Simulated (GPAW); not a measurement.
Crystal: ZnS (Wurtzite-2H).

```
Zn S
1.0
     3.81100    0.00000    0.00000
    -1.90550    3.30042    0.00000
     0.00000    0.00000    6.23400
Zn S
2 2
Direct
  0.66667 0.33333 0.50000
  0.33333 0.66667 0.00000
  0.66667 0.33333 0.88500
  0.33333 0.66667 0.38500
```

| Property | Result |
| --- | --- |
| Program | GPAW 26.7.0 |
| Task | relaxation of cell and atoms |
| Functional | BP86 |
| Dispersion | D3(BJ) |
| Potentials or basis | PAW data sets generated in the run's folder for this functional |
| Cutoff | 600 eV |
| Basis | pw |
| k mesh | 6 × 6 × 3 |
| Occupations | fermi-dirac, width 0.05 eV |
| Spin | no spin polarisation |

At the start: pressure -3.5 GPa; volume 19.60 Å³/atom.

Question: How do energy, volume and symmetry change on relaxing?

Answer: Over 8 steps the energy falls by 16.3 meV/atom and the volume is 18.68 Å³/atom (-4.7 %); space group P6_3mc (No. 186, to 0.05 Å).

The path:
```csv
step,energy change (eV),largest force (eV/Å),pressure (GPa),volume (Å³)
1,0.0000,0.3330,-3.45,78.41
2,-0.0136,0.2921,-3.18,78.06
3,-0.0550,0.2331,-0.18,74.99
4,-0.0607,0.0430,-0.94,75.64
5,-0.0619,0.0422,-0.74,75.46
6,-0.0646,0.0094,0.15,74.64
7,-0.0647,0.0184,0.14,74.65
8,-0.0650,0.0362,0.07,74.71
```

Final structure:
```
CELL_PARAMETERS angstrom
3.74636 0.00000 0.00000
-1.87318 3.24444 0.00000
0.00000 0.00000 6.14637
ATOMIC_POSITIONS crystal
Zn 0.66667 0.33333 0.50524
Zn 0.33333 0.66667 0.00524
S 0.66667 0.33333 0.87977
S 0.33333 0.66667 0.37976
```

Caveat: the real-space grid changes only in steps as the cell moves.

Run time: the BP86+D3(BJ) cell relaxation behind this (4 atoms in its input) needed 2.6 min of wall time on one thread of Arm Neoverse V2. The host was shared with other jobs, which can slow a run.
